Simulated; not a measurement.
Set up this calculation, as the native input.

```yaml
Task: single point
Functional: PBE
Potentials_or_basis: all-electron LAPW, scalar-relativistic
Cutoff: 253 eV (chosen from the basis error)
Basis_error_allowed: 0.001 eV/atom
k_mesh: 8 × 8 × 8
Occupations: gaussian, width 0.018 eV
Spin: no spin polarisation
```

Crystal: TiPd.

```xyz
2
Lattice="3.1800 0.0000 0.0000 0.0000 3.1800 0.0000 0.0000 0.0000 3.1800" Properties=species:S:1:pos:R:3 pbc="T T T"
Pd    0.0000    0.0000    0.0000
Ti    1.5900    1.5900    1.5900
```

These files were run (other wordings do the same):

input.yaml

```yaml
crystal:
  lattice:
    - [3.18, 0.0, 0.0]
    - [0.0, 3.18, 0.0]
    - [0.0, 0.0, 3.18]
  atoms:
    - { symbol: Pd, position: [0.0, 0.0, 0.0] }
    - { symbol: Ti, position: [0.5, 0.5, 0.5] }
kpoints:
  mp_grid: { grid: [8, 8, 8] }
scf:
  occupations: { method: gaussian, width: 0.018 }
hamiltonian:
  xc: pbe
  pseudopotentials: { kind: all_electron, lapw: { basis_error: 0.001 } }
output:
  forces: true
  stress: true
  eigenvalues: true
```

Potentials or basis: all-electron LAPW, scalar-relativistic.

Launch:

```sh
$ dft run input.yaml --threads 1 --pin off --max-ram 3072MiB --backend cpu --events-out ev --progress --plain --runs-dir out
```

Results of the run:

| Item | Value |
| --- | --- |
| Pressure | -0.4 GPa |
| Band gap on the k mesh | none (metal or under the smearing width) |

Wall time 21 s on 1 thread of Intel(R) Xeon(R) Processor @ 2.50GHz (Skylake/Cascade Lake) (shared host), peak memory 0.33 GiB.
